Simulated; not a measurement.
Theory: DFT PBE, scalar-relativistic, plane waves, PAW. All cells share a 420 eV cutoff and Γ-centred k meshes spaced at most about 0.3 Å⁻¹ (about 0.25 or finer for metals, 2π included). No spin polarisation.

All energies are static (0 K, no zero-point motion).

Task: Which of these relaxed structures of TaC is the lowest in energy?
1.

```
CELL_PARAMETERS angstrom
3.05152 0.00000 0.00000
-1.52576 2.64269 0.00000
0.00000 0.00000 2.87834
ATOMIC_POSITIONS crystal
Ta 0.66667 0.33333 0.00000
C 0.33333 0.66667 0.50000
```

2.

```
CELL_PARAMETERS angstrom
0.00000 2.23760 2.23760
2.23760 0.00000 2.23760
2.23760 2.23760 0.00000
ATOMIC_POSITIONS crystal
Ta 0.00000 0.00000 0.00000
C 0.50000 0.50000 0.50000
```

Result: 2. The other, cell 1, lies 0.42 eV/atom higher. Forms: cell 2 rock salt type, Fm-3m; cell 1 tungsten carbide type, P-6m2. Counting C atoms around Ta (those within 1.25 times the shortest such distance or 1.15 times the sum of covalent radii): cell 2 has Ta 6; cell 1 has Ta 6. Origin: cell 1, invented; cell 2, reached from a cell as deposited in COD, among other starts.

These runs have no spin–orbit coupling, which can matter for Ta. Cells relaxed within their symmetry can be saddle points. Some structure types and database cells were kept out of the candidates from the start, so a known form may be missing.
